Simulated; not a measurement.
# From the elastic tensor of Zr2AlC to moduli and sound speeds

The calculation used an electronic-structure code, DFT PBE, scalar-relativistic, plane waves, PAW. Settings: 420 eV plane-wave cutoff, Γ-centred 12×12×4 mesh, Fermi-Dirac smearing of 0.15 eV. No spin polarisation.

Space group P6_3/mmc (No. 194), hexagonal, a = 3.319 Å, c = 14.608 Å. Zr has 3 C at 2.30 Å, 3 Al at 3.06 Å and 9 Zr at 3.18–3.32 Å; around Al lie 6 Zr at 3.06 Å and 6 Al at 3.32 Å; around C lie 6 Zr at 2.30 Å.

It was relaxed at this level from a Materials Project cell. In a metal, frequencies and elastic constants depend on the k mesh and the smearing, soft modes and shear constants most.

Relaxed-ion constants (GPa, on the Cartesian axes of the calculation):
```
254.5  63.8  65.0   0.0   0.0   0.0
 63.8 254.5  65.0   0.0   0.0   0.0
 65.0  65.0 222.4   0.0   0.0   0.0
  0.0   0.0   0.0  87.3   0.0   0.0
  0.0   0.0   0.0   0.0  87.3   0.0
  0.0   0.0   0.0   0.0   0.0  95.3
```

Density 5.277 g/cm³; 8 atoms in 139.35 Å³.

```
Bulk modulus, Voigt / Reuss / Hill          : 124.3 / 123.9 / 124.1 GPa
Shear modulus, Voigt / Reuss / Hill         : 89.8 / 89.5 / 89.7 GPa
Young's modulus                             : 217 GPa
Poisson ratio                               : 0.209
Pugh ratio B/G                              : 1.38 (under 1.75, the rule of thumb for brittle)
Universal anisotropy index                  : 0.02
Longitudinal and transverse sound speeds    : 6796 and 4123 m/s
Debye temperature from the mean sound speed : 523 K
```

Timing: the PBE elastic-constant run behind this (8 atoms in its input) took 7.5 min of wall time on one thread of AMD EPYC 9R45 (Zen 5), with a peak memory of 1 GiB. The command was `dft run input.yaml --threads 1 --pin off --max-ram 2560MiB --backend cpu --events-out ev --progress --plain --runs-dir out`. The host was shared, so the time is rough. The program was a development build.
